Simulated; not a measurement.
# Convergence of SrCd

```xyz
2
Lattice="4.0356 0.0000 0.0000 0.0000 4.0356 0.0000 0.0000 0.0000 4.0356" Properties=species:S:1:pos:R:3 pbc="T T T"
Sr    2.0178    2.0178    2.0178
Cd    0.0000    0.0000    0.0000
```

Atoms are numbered in the order listed.

The cell is the one relaxed in the Materials Project (mp-30496), not relaxed further here; entries there can be hypothetical.

Computed with DFT, r2SCAN, PAW with the program's default frozen-core files, scalar-relativistic.

Sampling and basis: a Γ-centred 9×9×9 k mesh, Fermi–Dirac smearing of 0.05 eV, cutoff 500 eV, no spin polarisation; the PAW files were made with PBE, and the program remakes their frozen cores for this functional. One setting is then changed at a time.

P includes the program's estimate of the Pulay (finite-basis) term, listed apart; without it the pressure would be far more sensitive to the cutoff.

| PAW cutoff (eV) | free energy less the base's (meV/atom) | P (GPa) | Pulay term in P (GPa) |
| --- | --- | --- | --- |
| 500 (base) | 0.0 | 0.08 | 0.04 |
| 150 | 41404 | 1.48 | 696.97 |
| 200 | 6649 | 0.24 | 168.86 |
| 300 | 66.0 | ? | 3.48 |
| 500 | 0.0 | 0.08 | 0.04 |
| 800 | ? | 0.08 | 0.01 |

Q: Fill in "P (GPa)" for the row "300".

A: 0.12.

Q: Fill in "free energy less the base's (meV/atom)" for the row "800".

A: -2.9.

Timing: 6 timed runs behind this (inputs of 2 atoms) took 4.8 to 18 s of wall time each (median 8.7 s), on one thread of Intel Xeon Platinum 8488C (Sapphire Rapids), where recorded. Some hosts were shared with other jobs. The program was a development build.
